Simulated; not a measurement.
## CaLaAl₃O₇: La-139 nuclear quadrupole resonance

Cell: a computed structure from the Materials Project (it need not be an observed phase), atoms as given.

Space group P2_1 (No. 4); a = 5.2063, b = 7.8755, c = 7.8708 Å, β = 90.76°.

```
site  Wyckoff  site symmetry       x       y       z
  Ca       2a              1  0.9870  0.6653  0.0791
  La       2a              1  0.9866  0.3397  0.4047
 Al5       2a              1  0.5418  0.8566  0.8972
 Al7       2a              1  0.5389  0.1438  0.6104
 Al9       2a              1  0.5005  0.5005  0.7494
 O11       2a              1  0.3162  0.5045  0.2433
 O13       2a              1  0.2054  0.8550  0.8838
 O15       2a              1  0.2024  0.1372  0.6019
 O17       2a              1  0.3099  0.8408  0.3468
 O19       2a              1  0.3031  0.1643  0.1651
 O21       2a              1  0.6907  0.9052  0.0939
 O23       2a              1  0.6950  0.0870  0.4169
```

One atom of each set is listed.

All values are calculated (DFT, r2SCAN, plane waves and PAW, scalar-relativistic, 500 eV cutoff, Γ-centred 5×3×3 k-points, Fermi–Dirac smearing 0.02 eV), not measured.

La-139: I = 7/2, Q = 206.0 mb (year-2017 value). Static lattice, zero field.

(1) Predict the zero-field La-139 lines of each site.

Results:

(1) For I = 7/2 and η = 0 the lines are |C_Q|/14 times 1, 2 and 3; η shifts the lowest up most.

```
site  atoms  V_zz (10²¹ V/m²)  C_Q (MHz)     η  line frequencies (MHz)
  La      2            -18.99      -94.6  0.08        6.91, 13.5, 20.3
```

The largest force is 0.4 eV/Å, so the atoms aren't at the calculated equilibrium and relaxing them would move these values. Without spin–orbit coupling (the program notes it for La) the gradients can shift by some per cent, and by up to a factor of two, as the program warns.

The run took 2 min of wall time (2 min of CPU time) and 1.3 GiB at its peak, on 1 thread of Intel Xeon Platinum 8375C CPU @ 2.90GHz (Ice Lake) (x86_64; 16 cores open to the job, memory cap 2.5 GiB, no GPU), a shared host with a load of 0.5 a core.
